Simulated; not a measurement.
**What a change of settings does to a run on RbLuS₂**

The cell is a measured one (Crystallography Open Database entry 4030790); the temperature and pressure of the measurement aren't taken into account, and nothing was relaxed.

First run: DFT, PBE, all-electron LAPW, scalar-relativistic.

Command: `dft run input.yaml --threads 1 --pin off --max-ram 3072MiB --backend cpu --events-out ev --progress --plain --runs-dir out` The run took about 150 s on 1 thread of a shared machine.

```yaml
crystal:
  lattice:
    - [1.9954984008, 1.1521015389, 7.61267]
    - [-1.9954984008, 1.1521015389, 7.61267]
    - [0.0, -2.3042030777, 7.61267]
  atoms:
    - { symbol: Rb, position: [0.0, 0.0, 0.0] }
    - { symbol: Lu, position: [0.5, 0.5, 0.5] }
    - { symbol: S, position: [0.2303, 0.2303, 0.2303] }
    - { symbol: S, position: [0.7697, 0.7697, 0.7697] }
kpoints:
  mp_grid: { grid: [9, 9, 9] }
  band_path:
    path:
      - [0.0, 0.0, 0.0]
      - [0.5, 0.5, 0.5]
      - [0.8180641346, 0.1819358654, 0.5]
      - [0.5, -0.1819358654, 0.1819358654]
      - [0.5, 0.0, 0.0]
      - [0.0, 0.0, 0.0]
      - [0.3409679327, -0.3409679327, 0.0]
      - [0.6590320673, 0.0, 0.3409679327]
      - [0.5, 0.0, 0.5]
    npoints: 14
scf:
  occupations: { method: fermi_dirac, width: 0.01 }
hamiltonian:
  xc: pbe
  pseudopotentials: { kind: all_electron, lapw: { basis_error: 0.001 } }
output:
  forces: true
  stress: true
  eigenvalues: true
  populations: true
  dos: { projected: true, de: 0.2, e_range: [-14, 8] }
```

Result: converged; pressure 0.43 GPa; largest force 0.064 eV/Å; gap on the k mesh 2.33 eV (the mesh can miss the band edges); 10 SCF iterations.

No spin–orbit coupling, which matters for the heavy atoms here.

The input is then changed:

```diff
@@ -10,5 +10,5 @@
     - { symbol: S, position: [0.7697, 0.7697, 0.7697] }
 kpoints:
-  mp_grid: { grid: [9, 9, 9] }
+  mp_grid: { grid: [11, 11, 11] }
   band_path:
     path:
@@ -33,4 +33,3 @@
   eigenvalues: true
   populations: true
-  dos: { projected: true, de: 0.2, e_range: [-14, 8] }
```

(1) Predict the outcome of the changed run.

Answers

(1) It converged; energy at zero smearing 0.0 meV/atom from the first run; pressure 0.43 GPa; largest force 0.064 eV/Å; gap on the k mesh 2.32 eV (the mesh can miss the band edges); 10 SCF iterations.
